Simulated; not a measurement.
# ZrTiN2: the effect of screening

Crystal: ZrTiN2.

```
Zr Ti N
1.0
     3.15874    0.00000    0.00000
     0.00000    3.15874    0.00000
     0.00000    0.00000    4.45966
Zr Ti N
1 1 2
Cartesian
  0.0000 0.0000 0.0000
  1.5794 1.5794 2.2298
  1.5794 1.5794 0.0000
  0.0000 0.0000 2.2298
```

The cell comes from a database or a generator and needn't be the stable form of this composition.

Alike in all runs:

* Program: an electronic-structure code
* Task: single point
* Functional: HSE06 form with a typed share of exact exchange
* Potentials or basis: built-in PAW
* Cutoff: 420 eV (not typed: the program's choice for these potentials)
* k mesh: 4 × 4 × 3
* Occupations: fermi-dirac, width 0.05 eV
* Spin: no spin polarisation
* Screening (1/Å): 0.6
* Share of exact exchange: 0.25

```csv
screening,pressure (GPa)
0.1,-8.8
0.15,-8.7
0.2,-8.5
0.3,-7.9
0.4,-7.4
0.6,?
```

**Question.** What does the run with screening 0.6 give?

**Answer.** Pressure -6.2 GPa.

Worked out: A parabola through the other rows of the pressure, of slope 8.55 GPa per unit of screening there, extrapolates to -5.9 GPa, against the run's -6.2.

Caveats: all runs use coarse meshes; the PAW data sets come from PBE, with cores solved anew for the run's functional, which leaves a small shift of forces and pressure; the thresholds are loose for stress.

Cost: 6 timed runs behind this (inputs of 4 atoms) needed 16 to 20 s of wall time each (median 16 s), on 2 threads of Intel Xeon Platinum 8259CL (Skylake/Cascade Lake). Launch command: `dft run input.yaml --threads 2 --pin off --max-ram 5632MiB --backend cpu --events-out ev --progress --plain --runs-dir out`. The hosts were shared with other jobs. The program was a development build.
